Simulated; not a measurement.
## ScAl$_{2}$: a faulty run and its cure

Intended: ScAl$_{2}$, r2SCAN, plane waves and PAW. The input: Its settings were carried over from an input for a code that works in rydberg.

```yaml
crystal:
  lattice:
    - [0.0, 3.7776526849, 3.7776526849]
    - [3.7776526849, 0.0, 3.7776526849]
    - [3.7776526849, 3.7776526849, 0.0]
  atoms:
    - { symbol: Sc, position: [0.5, 0.5, 0.5] }
    - { symbol: Sc, position: [0.75, 0.75, 0.75] }
    - { symbol: Al, position: [0.125, 0.125, 0.125] }
    - { symbol: Al, position: [0.625, 0.125, 0.125] }
    - { symbol: Al, position: [0.125, 0.625, 0.125] }
    - { symbol: Al, position: [0.125, 0.125, 0.625] }
basis:
  ecutwfc: 40
kpoints:
  mp_grid: { grid: [8, 8, 8] }
hamiltonian:
  xc: r2scan
scf:
  occupations: { method: gaussian, width: 0.1 }
  max_iter: 93
output:
  forces: true
  stress: true
  eigenvalues: true
```

Command:

```bash
dft run input.yaml --threads 1 --pin off --max-ram 2560MiB --backend cpu --events-out ev --progress --plain --runs-dir out
```

Output, shortened (HF is the Harris–Foulkes energy, dr2 the density residual in eV):

```text
Warning: basis.ecutwfc = 40 eV is below the records' recommended 500 eV, and the density's cutoff is lower with it unless basis.ecutrho_ratio is high enough to keep the records' density cutoff: compare with a run at a higher cutoff
Pseudopotential: Sc, paw, valence charge 11, recommended cutoff 500 eV (meta_gga)
Pseudopotential: Al, paw, valence charge 3, recommended cutoff 500 eV (meta_gga)
Crystal: 6 atoms, lattice volume = 107.819 Å³
Basis set: ecut = 40 eV, 59 PW (Γ), exchange–correlation on 48×48×48 points (64 copies of the dense FFT grid, shifted against one another)
Bands: 23, of which v1, the nominal top of the filled ones, is band 17 counted from 1 (16 counted from 0)
Symmetry: 48 space group operations
Space group: Fd-3m (ITA 227), of the structure as read, at distance tolerance 4.8e-5 Å
k-points: 29 of 512
PAW frozen core: Sc, regenerated for the run's functional (the file was generated under x = pbe(κ = 0.804, μ = 0.2195), c = pbe(β = 0.0667))
PAW frozen core: Al, regenerated for the run's functional (the file was generated under x = pbe(κ = 0.804, μ = 0.2195), c = pbe(β = 0.0667))
Initial density: superposition of atomic densities, corrected by the library's trained network
SCF iter   1: HF=-6096.104617 eV  Δρ=5.46e-1  dr2=3.46e2  dr2_τ=2.15e1
SCF iter   2: HF=-5949.915028 eV  Δρ=3.57e-1  dr2=1.63e2  dr2_τ=1.11e0
SCF iter   3: HF=-5828.643965 eV  Δρ=5.70e-2  dr2=6.68e0  dr2_τ=1.56e-2
SCF iter   4: HF=-5826.127586 eV  Δρ=1.37e-2  dr2=1.51e-1  dr2_τ=2.70e-3
   ...
SCF iter   7: HF=-5826.087750 eV  Δρ=3.53e-5  dr2=1.36e-6  dr2_τ=1.78e-8
SCF iter   8: HF=-5826.087752 eV  Δρ=8.36e-6  dr2=7.41e-8  dr2_τ=8.37e-11
SCF iter   9: F=-5826.087752 eV  HF=-5826.087752 eV  Δρ=9.50e-7  dr2=8.58e-10  dr2_τ=3.60e-12
SCF 1 converged in 9 iterations: F = -5826.087752 eV  dr2 = 8.58e-10
SCF converged after 9 iterations
Free energy (F): -5826.087752 eV
E sigma→0 (E₀):  -5826.081253 eV
Entropy (-TS):   -0.012998 eV (-2.166 meV/atom)
Fermi energy:    13.690456 eV
--- Forces (eV/Å), atoms counted from 1 ---
  atom   1  Sc     0.00000000     0.00000000    -0.00000000
  atom   2  Sc     0.00000000    -0.00000000     0.00000000
  atom   3  Al    -0.00000000     0.00000000    -0.00000000
  atom   4  Al    -0.00000000    -0.00000000    -0.00000000
  atom   5  Al    -0.00000000    -0.00000000    -0.00000000
  atom   6  Al    -0.00000000    -0.00000000     0.00000000
--- Stress (GPa, compression-positive) ---
     -622.399611       0.000000      -0.000000
        0.000000    -622.399611       0.000000
        0.000000      -0.000000    -622.399611
  P = ⅓ Tr σ = -622.3996 GPa (-6223.996 kbar)
```

Problem. The run finished without an error. What is wrong all the same?

Solution. The fault is a cutoff meant in rydberg typed as eV. A bare number is read in eV; 1 Ry is 13.606 eV. The cure is a cutoff in eV, here the recommended one.

Mended input, as a difference (which also takes the iteration limit of the reference run):

```diff
 basis:
-  ecutwfc: 40
+  ecutwfc: 500
 scf:
-  max_iter: 93
```

The mended run converges, with a pressure of 0.03 GPa, no gap. The faulty run's energy lay 103 eV per atom higher.

The mended run took 22 s on 1 thread of Intel(R) Xeon(R) Processor @ 2.50GHz (Skylake/Cascade Lake), with other jobs on the host, peak memory 0.68 GiB.